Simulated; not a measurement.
## NbRu: what relativity and spin–orbit coupling change

```yaml
crystal:
  lattice:
    - [3.18400, 0.00000, 0.00000]
    - [0.00000, 3.18400, 0.00000]
    - [0.00000, 0.00000, 3.18400]
  atoms:
    - { symbol: Nb, position: [0.00000, 0.00000, 0.00000] }
    - { symbol: Ru, position: [0.50000, 0.50000, 0.50000] }
```

Atoms are numbered in the order listed.

The cell is COD entry 1523398, as deposited and not checked against the literature; nothing was relaxed.

Spin polarisation is left out, and whether a magnetic state lies lower isn't shown here.

One fixed cell is solved with PBE by full-potential LAPW under different relativistic treatments. Pressure is positive in compression.

Sampling and basis: a Γ-centred 10×10×10 k mesh, Fermi–Dirac smearing of 0.05 eV, basis error target 0.25 meV/atom, no spin polarisation.

```json
{"setting": "scalar-relativistic", "P (GPa)": "-2.19"}
{"setting": "non-relativistic", "P (GPa)": "?"}
{"setting": "with spin–orbit coupling", "P (GPa)": "?"}
{"setting": "scalar-relativistic, inner shells corrected to Dirac", "P (GPa)": "-2.18"}
```

What belongs in the row "with spin–orbit coupling", column "P (GPa)"?

-2.11.

What belongs in the row "non-relativistic", column "P (GPa)"?

1.75.

Cost: 4 timed runs behind this (inputs of 2 atoms) took 17 s to 5.1 min of wall time each, on one thread (processor not recorded). The program was a development build.
